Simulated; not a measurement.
Crystal: GdMg.

```xyz
2
Lattice="3.8240 0.0000 0.0000 0.0000 3.8240 0.0000 0.0000 0.0000 3.8240" Properties=species:S:1:pos:R:3 pbc="T T T"
Gd    0.0000    0.0000    0.0000
Mg    1.9120    1.9120    1.9120
```

Base run:

* Program: an electronic-structure code
* Functional: PBE
* Potentials or basis: built-in PAW
* Cutoff: 420 eV (not typed: the program's choice for these potentials)
* k mesh: 6 × 6 × 6
* Occupations: fermi-dirac, width 0.05 eV
* Spin: collinear spin, ferromagnetic start
* Starting moments: [14.0, 0.0] μB
* Fixed moment: 14 μB

Its results: pressure 6.9 GPa; site moments Gd +10.35; Mg +1.10 μB.

Question: After a change of settings the same cell gave: pressure 4.3 GPa; site moments Gd +8.20; Mg +0.61 μB. Which change was it?
A. fixed moment from 14 μB to 5.2 μB; moments at the start from [14.0, 0.0] to [5.2, 0.0]
B. fixed moment from 14 μB to 10.5 μB; moments at the start from [14.0, 0.0] to [10.5, 0.0]
C. fixed moment from 14 μB to 8.8 μB; moments at the start from [14.0, 0.0] to [8.8, 0.0]
D. fixed moment from 14 μB to 7 μB; moments at the start from [14.0, 0.0] to [7.0, 0.0]

Answer: B.

Caveats: the total moment is fixed, so each spin has its own Fermi level; the thresholds are loose for stress.

Run times: 7 timed runs behind this (PBE single point; inputs of 2 atoms) took 3.5 to 7.6 s of wall time each (median 5 s), on 2 threads of Arm Neoverse N1. Launch command: `dft run input.yaml --threads 2 --pin off --max-ram 5632MiB --backend cpu --events-out ev --progress --plain --runs-dir out`. The hosts were shared, so the times are rough. The program was a development build.
